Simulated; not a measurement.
Crystal: Cu3Pd.

```
Pd Cu
1.0
     3.69000    0.00000    0.00000
     0.00000    3.69000    0.00000
     0.00000    0.00000    3.69000
Pd Cu
1 3
Direct
  0.00000 0.00000 0.00000
  0.50000 0.50000 0.00000
  0.50000 0.00000 0.50000
  0.00000 0.50000 0.50000
```

| Quantity | Value |
| --- | --- |
| Program | unnamed code |
| Task | single point |
| Functional | PBE |
| Potentials or basis | built-in PAW |
| Cutoff | 420 eV (not typed: the program's choice for these potentials) |
| k mesh | 7 × 7 × 7 |
| Occupations | fermi-dirac, width 0.05 eV |
| Spin | no spin polarisation |

On this cell: pressure 4.0 GPa; largest force zero by symmetry; band gap on the k mesh none (metal or under the smearing width).

The same run follows on a disturbed copy (atoms moved at random, drawn with an rms of 0.05 Å):

```
Pd Cu
1.0
     3.69000    0.00000    0.00000
     0.00000    3.69000    0.00000
     0.00000    0.00000    3.69000
Pd Cu
1 3
Direct
  0.99602 0.00805 0.00156
  0.50065 0.50391 0.00011
  0.48824 0.99685 0.49479
  0.99401 0.48020 0.49675
```

Task: What does the disturbed cell give?

Result: The energy (extrapolated to zero smearing) moves by +10.3 meV/atom; pressure 4.5 GPa; largest force 0.709 eV/Å; band gap on the k mesh none (metal or under the smearing width).

Forces on the atoms (eV/Å):
```
Pd  -0.060 -0.624 -0.233
Cu  -0.146  0.030 -0.084
Cu   0.202 -0.102  0.183
Cu   0.004  0.696  0.134
```

Stress tensor (GPa, compression positive):
```
 4.24 -0.14  0.08
-0.14  4.43  0.20
 0.08  0.20  4.76
```

Cost: of two timed runs behind this (PBE single point; inputs of 4 atoms), the shorter took 1.6 s of wall time and the longer 21 s, on 2 threads of Arm Neoverse V2. Launch command: `dft run input.yaml --threads 2 --pin off --max-ram 5120MiB --backend cpu --events-out ev --progress --plain --runs-dir out`. The hosts were shared with other jobs. The program was a development build.
